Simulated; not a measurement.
The system is AgI.

```xyz
2
Lattice="0.0000 3.2365 3.2365 3.2365 0.0000 3.2365 3.2365 3.2365 0.0000" Properties=species:S:1:pos:R:3 pbc="T T T"
I     4.8548    4.8548    4.8548
Ag    0.0000    0.0000    0.0000
```

Measurements of this composition are mostly on another form, of space group No. 229.

Base run:

```yaml
Program: an electronic-structure code
Functional: PBE0
Potentials_or_basis: all-electron PAW datasets made for the crystal
Cutoff: 290 eV (chosen from the basis error)
k_mesh: 6 × 6 × 6
Occupations: fermi-dirac, width 0.05 eV
Spin: no spin polarisation
```

Its results: band gap on the k mesh 3.15 eV, direct; pressure 2.0 GPa.

**Question.** The run is repeated on the same cell with these changes: functional from PBE0 to PBEsol; cutoff from 290 eV (chosen from the basis error) to 240 eV (chosen from the basis error). What comes out?

**Answer.** Band gap on the k mesh 1.20 eV, direct; pressure -0.3 GPa.

PBE0 gives the wider gap, since exact exchange removes part of the self-interaction.

Caveats: spin-orbit coupling is left out, which moves the levels of the heavy elements.

The runs don't all hold the same shells in valence.

Wall times with 2 atoms in the input: PBEsol single point, 14 s on 2 threads of AMD EPYC (Zen 3); PBE0 single point, 13 min on one thread of Intel Xeon at 2.7 GHz. This isn't a like-for-like benchmark. The hosts were shared, and the program was a development build.
